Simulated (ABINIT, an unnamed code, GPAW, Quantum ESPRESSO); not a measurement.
One calculation of MnSe, 5 ways

```
CELL_PARAMETERS angstrom
0.00000 2.91000 2.91000
2.91000 0.00000 2.91000
2.91000 2.91000 0.00000
ATOMIC_POSITIONS crystal
Se 0.75000 0.75000 0.75000
Mn 0.00000 0.00000 0.00000
```

Alike in all runs: task band structure; functional PBEsol; k mesh 8 × 8 × 8; occupations fermi-dirac, width 0.05 eV; collinear spin, ferromagnetic start; no spin-orbit coupling. Pressure is positive in compression and, in plane waves, holds the error of the finite cutoff, which the unnamed code's Pulay term estimates and takes out.

```tsv
program and potentials	plane-wave cutoff (eV)	notes	pressure (GPa)	net moment per atom (μB)
unnamed code, PAW datasets made for the crystal	340	10.5 valence electrons an atom on average	-0.30	2.44
GPAW, PAW data sets generated for this functional	600	10.5 valence electrons an atom on average	-0.13	2.43
Quantum ESPRESSO, PseudoDojo 0.4.1 SR PBEsol standard	1306	15.5 valence electrons an atom on average	-0.05	2.45
ABINIT, PseudoDojo NC SR PBEsol v0.4.1 standard	1306	15.5 valence electrons an atom on average	-0.04	2.45
unnamed code, all-electron LAPW, scalar-relativistic	-	-	-0.30	2.44
```

The pressure spans -0.30 (unnamed code, PAW datasets made for the crystal) to -0.04 GPa (ABINIT, PseudoDojo NC SR PBEsol v0.4.1 standard), with all-electron results at -0.30. The net moment per atom spans 2.43 (GPAW, PAW data sets generated for this functional) to 2.45 μB (Quantum ESPRESSO, PseudoDojo 0.4.1 SR PBEsol standard), with all-electron results at 2.44. The state is the one that the start led to, which needn't be the lowest.

The functional is the same throughout but for its coding, so the spread measures potentials, basis and numerics; runs on potential files found faulty are left out.

Wall times with 2 atoms in the input: PBEsol band structure in the unnamed code (2 runs), 28 to 51 s each on 2 threads. The times give a sense of scale. The hosts were shared, and the unnamed code was a development build. Quantum ESPRESSO was version 7.5.
